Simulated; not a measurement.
## Tl2SnCl6: Sn-119 Mössbauer parameters

Cell: a Materials Project structure (computed, not necessarily an observed phase), taken as it stands.

```xyz
9
Lattice="0.0000 5.0089 5.0089 5.0089 0.0000 5.0089 5.0089 5.0089 0.0000" Properties=species:S:1:pos:R:3 pbc="T T T"
Tl    7.5133    7.5133    7.5133
Tl    2.5044    2.5044    2.5044
Sn    0.0000    0.0000    0.0000
Cl    5.0089    5.0089    7.5743
Cl    5.0089    7.5743    5.0089
Cl    5.0089    2.4435    5.0089
Cl    5.0089    5.0089    2.4435
Cl    7.5743    5.0089    5.0089
Cl    2.4435    5.0089    5.0089
```

Sites (sets of like atoms) are named by element and the number of their first atom in this list.

The numbers come from a DFT calculation (PBE, plane waves and PAW, scalar-relativistic, 420 eV cutoff, Γ-centred 5×5×5 k-points, Fermi–Dirac smearing 0.02 eV).

Isomer shifts (against SnO₂) follow from the electron density at the nucleus, δ = α(ρ − ρ₀), with α = 0.099 mm s⁻¹ a₀³ and ρ₀ = 183191.44 a₀⁻³ from a line fitted to 8 measured compounds at this level of theory (rms miss 0.12 mm/s). ΔE_Q = ½eQV_zz(1 + η²/3)^½ with Q = -0.132 b for the 23.9 keV state.

(1) What would the Sn-119 spectrum's parameters be?

Results:

(1) 

```
site  atoms     first shell  ρ − ρ₀ (a₀⁻³)  δ (mm/s)  ΔE_Q (mm/s)  η
  Sn      3  6 Cl at 2.44 Å            6.4      0.63         0.00  –
```

The shift of Sn is between ionic Sn(IV) and covalent tin.

Time and hardware: the run behind this (9 atoms in its input) took 12 s (wall time) on one thread of Arm Neoverse V1. Command: `dft run input.yaml --threads 1 --pin off --max-ram 3072MiB --backend cpu --events-out ev --progress --plain --runs-dir out`. The host was shared, and the program was a development build.
